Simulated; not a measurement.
**PRu: structure and electronic properties**

This session takes PRu and sets out to relax cell and atoms, compute bands, density of states and charges and compare with the cell as listed.

Computed with an electronic-structure code (DFT PBE, scalar-relativistic, plane waves, PAW, unless a step's input says otherwise).

## Step 1: The structure to begin with

It takes space group Pnma (No. 62, orthorhombic). The conventional cell has a = 5.533 Å, b = 3.185 Å, c = 6.131 Å, α = 90.00°, β = 90.00°, γ = 90.00°. P (site symmetry m) is surrounded by 6 Ru at 2.33 to 2.55 Å. Around Ru (site symmetry m) lie 6 P at 2.33 to 2.55 Å.

As a file:

```
CELL_PARAMETERS angstrom
5.53339 0.00000 0.00000
0.00000 3.18493 0.00000
0.00000 0.00000 6.13126
ATOMIC_POSITIONS crystal
P 0.68971 0.25000 0.06586
P 0.31029 0.75000 0.93414
P 0.18971 0.25000 0.43414
P 0.81029 0.75000 0.56586
Ru 0.48606 0.25000 0.70712
Ru 0.51394 0.75000 0.29288
Ru 0.98606 0.25000 0.79288
Ru 0.01394 0.75000 0.20712
```

Source of the structure: the Materials Project (structure only).

## Step 2: Probe: one point at the start

The input, input.yaml:

```yaml
crystal:
  lattice:
    - [5.5333869869, 0.0, 0.0]
    - [0.0, 3.18493435, 0.0]
    - [0.0, 0.0, 6.1312627877]
  atoms:
    - { symbol: P, position: [0.68971157, 0.25, 0.06585528] }
    - { symbol: P, position: [0.31028843, 0.75, 0.93414472] }
    - { symbol: P, position: [0.18971157, 0.25, 0.43414472] }
    - { symbol: P, position: [0.81028843, 0.75, 0.56585528] }
    - { symbol: Ru, position: [0.48605919, 0.25, 0.70712388] }
    - { symbol: Ru, position: [0.51394081, 0.75, 0.29287612] }
    - { symbol: Ru, position: [0.98605919, 0.25, 0.79287612] }
    - { symbol: Ru, position: [0.01394081, 0.75, 0.20712388] }
basis:
  ecutwfc: 420
kpoints:
  mp_grid: { grid: [4, 6, 4] }
hamiltonian:
  xc: pbe
scf:
  occupations: { method: gaussian, width: 0.1 }
output:
  forces: true
  stress: true
  eigenvalues: true
```

On the command line:

```bash
$ dft run input.yaml --threads 2 --pin off --max-ram 5120MiB --backend cpu --events-out ev --progress --plain --runs-dir out
```

The log of the run, cut to the lines that bear on the results:

```text
[...]
SCF converged after 6 iterations
Free energy (F): -26542.026765 eV
[...]
E sigma→0 (E₀):  -26542.008537 eV
Entropy (-TS):   -0.036456 eV (-4.557 meV/atom)
Fermi energy:    17.971615 eV
[...]
--- Forces (eV/Å), atoms counted from 1 ---
  atom   1  P     -0.00420149     0.00000000    -0.05842841
  atom   2  P      0.00420149     0.00000000     0.05842841
  atom   3  P     -0.00420149     0.00000000     0.05842841
  atom   4  P      0.00420149     0.00000000    -0.05842841
  atom   5  Ru     0.11430170     0.00000000    -0.11508878
  atom   6  Ru    -0.11430170    -0.00000000     0.11508878
  atom   7  Ru     0.11430170     0.00000000     0.11508878
  atom   8  Ru    -0.11430170     0.00000000    -0.11508878
[...]
--- Stress (GPa, compression-positive) ---
        3.047807       0.000000       0.000000
        0.000000       1.158816       0.000000
        0.000000       0.000000       4.661902
  P = ⅓ Tr σ = 2.9562 GPa (29.562 kbar)
--- Band table (eV; the first three rows and the last of 36) ---
[...]
```

It took 4.1 s on 2 threads of Intel Xeon at 2.80GHz (Skylake/Cascade Lake), shared host; peak memory 0.52 GiB.

The probe gives pressure 3.0 GPa, largest force 0.16 eV/Å, gap on this mesh none (metal). By this gap the next run takes a mesh of 6×12×6.

(Continued in part 2 of 4.)
